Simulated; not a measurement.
Band table of Sr2N

```
Sr N
1.0
     1.88110    1.08605    6.52967
    -1.88110    1.08605    6.52967
     0.00000   -2.17211    6.52967
Sr N
2 1
Direct
  0.26390 0.26390 0.26390
  0.73610 0.73610 0.73610
  0.00000 0.00000 0.00000
```

Atom numbers follow the list: Sr1, Sr2, N3.

The cell is COD entry 1535927, as deposited and not checked against the literature; nothing was relaxed.

Computed with DFT, PBE, all-electron LAPW, scalar-relativistic.

The runs use a Γ-centred 8×8×8 k mesh, Fermi–Dirac smearing of 0.03 eV, basis error target 1 meV/atom, no spin polarisation.

Path points, in fractions of the reciprocal vectors: Γ (0.000, 0.000, 0.000), T (0.500, 0.500, 0.500), H2 (0.815, 0.185, 0.500), H0 (0.500, -0.185, 0.185), L (0.500, 0.000, 0.000), S0 (0.343, -0.343, 0.000), S2 (0.657, 0.000, 0.343), F (0.500, 0.000, 0.500). Levels in eV from the Fermi level; bands 21 to 35, counted from the lowest band of the run. The gap is zero.

```
# k(1/Å) point b21 b22 b23 b24 b25 b26 b27 b28 b29 b30 b31 b32 b33 b34 b35
0.000 Γ -17.56 -16.71 -16.71 -16.63 -16.62 -16.62 -11.68 -2.77 -1.95 -1.46 -1.46 3.29 3.30 3.66 3.66
0.060 - -17.56 -16.71 -16.71 -16.63 -16.62 -16.62 -11.68 -2.80 -1.90 -1.46 -1.46 3.04 3.48 3.66 3.66
0.120 - -17.55 -16.71 -16.71 -16.64 -16.62 -16.62 -11.67 -2.87 -1.76 -1.46 -1.46 2.74 3.62 3.68 3.68
0.180 - -17.53 -16.71 -16.71 -16.66 -16.62 -16.62 -11.67 -2.96 -1.57 -1.46 -1.46 2.40 3.70 3.71 3.71
0.241 - -17.52 -16.71 -16.71 -16.68 -16.63 -16.63 -11.66 -3.04 -1.45 -1.45 -1.35 2.04 3.74 3.74 3.76
0.301 - -17.50 -16.71 -16.71 -16.70 -16.63 -16.63 -11.65 -3.11 -1.45 -1.45 -1.11 1.68 3.77 3.77 3.79
0.361 - -17.49 -16.72 -16.71 -16.71 -16.63 -16.63 -11.64 -3.16 -1.45 -1.45 -0.88 1.37 3.80 3.80 3.81
0.421 - -17.47 -16.74 -16.71 -16.71 -16.63 -16.63 -11.64 -3.19 -1.45 -1.45 -0.71 1.14 3.81 3.81 3.81
0.481 T -17.47 -16.74 -16.71 -16.71 -16.63 -16.63 -11.64 -3.20 -1.45 -1.45 -0.63 1.05 3.82 3.82 3.82
0.613 - -17.47 -16.79 -16.72 -16.70 -16.65 -16.63 -11.62 -3.12 -1.53 -1.43 -0.63 1.21 3.14 3.90 4.16
0.744 - -17.46 -16.87 -16.78 -16.69 -16.69 -16.64 -11.59 -2.89 -1.70 -1.41 -0.59 1.60 2.53 3.70 4.19
0.876 - -17.45 -16.98 -16.87 -16.72 -16.68 -16.67 -11.55 -2.57 -1.85 -1.39 -0.49 2.01 2.04 3.26 4.58
1.007 - -17.47 -17.09 -16.94 -16.75 -16.71 -16.68 -11.51 -2.23 -1.94 -1.40 -0.29 1.72 2.17 3.06 4.67
1.138 - -17.50 -17.18 -17.00 -16.78 -16.77 -16.69 -11.49 -1.98 -1.96 -1.39 0.02 1.57 1.99 3.12 4.31
1.270 - -17.52 -17.23 -17.06 -16.84 -16.78 -16.70 -11.47 -1.92 -1.83 -1.37 0.42 1.56 1.76 3.14 3.93
1.401 - -17.51 -17.24 -17.13 -16.90 -16.77 -16.71 -11.45 -1.86 -1.76 -1.33 0.80 1.57 1.59 3.06 3.73
1.533 H2 -17.48 -17.23 -17.20 -16.95 -16.75 -16.74 -11.44 -1.77 -1.75 -1.32 0.94 1.44 1.78 2.84 3.81
1.575 - -17.48 -17.23 -17.20 -16.96 -16.75 -16.74 -11.44 -1.76 -1.75 -1.31 0.94 1.43 1.80 2.82 3.83
1.617 - -17.48 -17.22 -17.20 -16.96 -16.75 -16.74 -11.44 -1.76 -1.74 -1.31 0.93 1.42 1.83 2.80 3.83
1.660 - -17.48 -17.22 -17.21 -16.96 -16.75 -16.74 -11.44 -1.76 -1.74 -1.31 0.93 1.41 1.84 2.80 3.83
1.702 - -17.48 -17.22 -17.21 -16.96 -16.75 -16.74 -11.44 -1.76 -1.74 -1.31 0.93 1.41 1.85 2.79 3.83
1.744 - -17.48 -17.22 -17.21 -16.96 -16.75 -16.74 -11.44 -1.76 -1.74 -1.31 0.93 1.41 1.84 2.80 3.83
1.786 - -17.48 -17.22 -17.20 -16.96 -16.75 -16.74 -11.44 -1.76 -1.74 -1.31 0.93 1.42 1.83 2.80 3.83
1.829 - -17.48 -17.23 -17.20 -16.96 -16.75 -16.74 -11.44 -1.76 -1.75 -1.31 0.94 1.43 1.80 2.82 3.83
1.871 H0 -17.48 -17.23 -17.20 -16.95 -16.75 -16.74 -11.44 -1.77 -1.75 -1.32 0.94 1.44 1.78 2.84 3.81
1.948 - -17.47 -17.22 -17.21 -16.97 -16.75 -16.74 -11.44 -1.77 -1.70 -1.32 0.89 1.37 1.99 2.65 3.98
2.026 - -17.48 -17.22 -17.19 -16.96 -16.76 -16.73 -11.44 -1.82 -1.63 -1.33 0.81 1.30 2.23 2.43 4.20
2.103 - -17.51 -17.24 -17.14 -16.94 -16.76 -16.73 -11.45 -1.90 -1.56 -1.34 0.73 1.21 2.22 2.50 4.45
2.180 - -17.54 -17.25 -17.08 -16.92 -16.76 -16.73 -11.46 -2.00 -1.48 -1.34 0.66 1.11 2.04 2.79 4.70
2.257 - -17.57 -17.27 -17.02 -16.91 -16.74 -16.73 -11.47 -2.11 -1.40 -1.34 0.62 1.00 1.91 3.09 4.54
2.335 - -17.59 -17.29 -16.96 -16.90 -16.74 -16.72 -11.48 -2.20 -1.34 -1.33 0.59 0.90 1.82 3.39 4.41
2.412 - -17.60 -17.30 -16.92 -16.90 -16.75 -16.71 -11.49 -2.27 -1.34 -1.29 0.57 0.84 1.77 3.63 4.32
2.489 L -17.61 -17.30 -16.90 -16.90 -16.75 -16.70 -11.49 -2.29 -1.34 -1.27 0.56 0.81 1.76 3.74 4.29
2.611 - -17.59 -17.28 -16.91 -16.90 -16.74 -16.70 -11.49 -2.30 -1.37 -1.27 0.21 1.13 1.83 3.76 4.26
2.734 - -17.54 -17.24 -16.93 -16.88 -16.70 -16.69 -11.49 -2.32 -1.46 -1.28 -0.16 1.45 2.03 3.81 4.25
2.856 - -17.50 -17.17 -16.93 -16.85 -16.67 -16.67 -11.51 -2.34 -1.68 -1.30 -0.40 1.70 2.31 3.83 4.31
2.978 - -17.48 -17.07 -16.88 -16.82 -16.66 -16.64 -11.53 -2.36 -1.97 -1.33 -0.57 1.94 2.66 3.79 4.31
3.100 - -17.50 -16.95 -16.80 -16.78 -16.64 -16.63 -11.58 -2.34 -2.27 -1.38 -0.76 2.25 3.06 3.69 4.05
3.222 - -17.53 -16.83 -16.75 -16.71 -16.63 -16.62 -11.62 -2.54 -2.24 -1.42 -1.01 2.64 3.36 3.59 3.84
3.345 - -17.55 -16.75 -16.72 -16.65 -16.62 -16.62 -11.66 -2.71 -2.07 -1.45 -1.30 3.05 3.34 3.67 3.70
3.467 Γ -17.56 -16.71 -16.71 -16.63 -16.62 -16.62 -11.68 -2.77 -1.95 -1.46 -1.46 3.29 3.30 3.66 3.66
3.610 - -17.55 -16.76 -16.73 -16.66 -16.63 -16.62 -11.66 -2.68 -2.11 -1.44 -1.24 2.98 3.38 3.65 3.72
3.753 - -17.52 -16.86 -16.80 -16.71 -16.64 -16.62 -11.61 -2.44 -2.30 -1.40 -0.89 2.48 3.43 3.60 3.74
3.896 - -17.49 -16.98 -16.92 -16.75 -16.68 -16.62 -11.55 -2.37 -2.14 -1.36 -0.56 2.08 3.22 3.28 3.92
4.039 - -17.48 -17.09 -17.02 -16.79 -16.74 -16.63 -11.50 -2.31 -1.85 -1.34 -0.27 1.88 2.69 3.07 4.08
4.182 - -17.49 -17.17 -17.08 -16.82 -16.81 -16.65 -11.47 -2.16 -1.65 -1.34 0.00 1.90 2.16 2.87 4.18
4.325 - -17.50 -17.20 -17.14 -16.89 -16.81 -16.68 -11.46 -1.99 -1.57 -1.34 0.32 1.76 2.09 2.55 4.24
4.468 - -17.48 -17.20 -17.20 -16.95 -16.78 -16.71 -11.44 -1.85 -1.61 -1.33 0.68 1.50 2.08 2.52 4.10
4.611 S0 -17.48 -17.22 -17.21 -16.96 -16.75 -16.74 -11.44 -1.76 -1.74 -1.31 0.93 1.41 1.85 2.79 3.83
4.652 - -17.48 -17.22 -17.21 -16.96 -16.74 -16.74 -11.44 -1.76 -1.74 -1.31 0.92 1.41 1.86 2.78 3.85
4.692 - -17.48 -17.22 -17.21 -16.96 -16.74 -16.74 -11.44 -1.75 -1.74 -1.31 0.92 1.41 1.88 2.76 3.87
4.733 - -17.48 -17.22 -17.21 -16.96 -16.74 -16.74 -11.44 -1.76 -1.73 -1.32 0.92 1.40 1.89 2.74 3.89
4.773 - -17.48 -17.22 -17.21 -16.96 -16.74 -16.74 -11.44 -1.76 -1.73 -1.32 0.92 1.40 1.90 2.73 3.90
4.814 - -17.48 -17.22 -17.21 -16.96 -16.74 -16.74 -11.44 -1.76 -1.73 -1.32 0.92 1.40 1.89 2.74 3.89
4.855 - -17.48 -17.22 -17.21 -16.96 -16.74 -16.74 -11.44 -1.75 -1.74 -1.31 0.92 1.41 1.88 2.76 3.87
4.895 - -17.48 -17.22 -17.21 -16.96 -16.74 -16.74 -11.44 -1.76 -1.74 -1.31 0.92 1.41 1.86 2.78 3.85
4.936 S2 -17.48 -17.22 -17.21 -16.96 -16.75 -16.74 -11.44 -1.76 -1.74 -1.31 0.93 1.41 1.85 2.79 3.83
5.002 - -17.50 -17.23 -17.19 -16.94 -16.76 -16.72 -11.45 -1.87 -1.68 -1.31 0.94 1.41 1.78 2.91 3.78
5.068 - -17.52 -17.25 -17.14 -16.91 -16.76 -16.71 -11.45 -1.99 -1.62 -1.30 0.89 1.39 1.73 3.02 3.83
5.133 - -17.55 -17.27 -17.09 -16.89 -16.76 -16.70 -11.46 -2.12 -1.56 -1.30 0.82 1.33 1.70 3.13 3.98
5.199 - -17.58 -17.30 -17.04 -16.87 -16.75 -16.70 -11.47 -2.24 -1.49 -1.30 0.72 1.25 1.68 3.26 4.21
5.265 - -17.60 -17.31 -16.99 -16.87 -16.73 -16.69 -11.48 -2.35 -1.42 -1.30 0.62 1.16 1.66 3.38 4.47
5.330 - -17.62 -17.33 -16.95 -16.87 -16.71 -16.69 -11.49 -2.43 -1.36 -1.30 0.53 1.09 1.65 3.49 4.75
5.396 - -17.63 -17.33 -16.93 -16.87 -16.70 -16.69 -11.50 -2.48 -1.32 -1.30 0.47 1.05 1.65 3.57 4.98
5.462 F -17.64 -17.34 -16.92 -16.87 -16.70 -16.69 -11.50 -2.50 -1.30 -1.30 0.45 1.03 1.65 3.60 5.08
```

Cost: the run behind this (3 atoms in its input) needed 44 s of wall time on one thread (processor not recorded). The program was a development build.
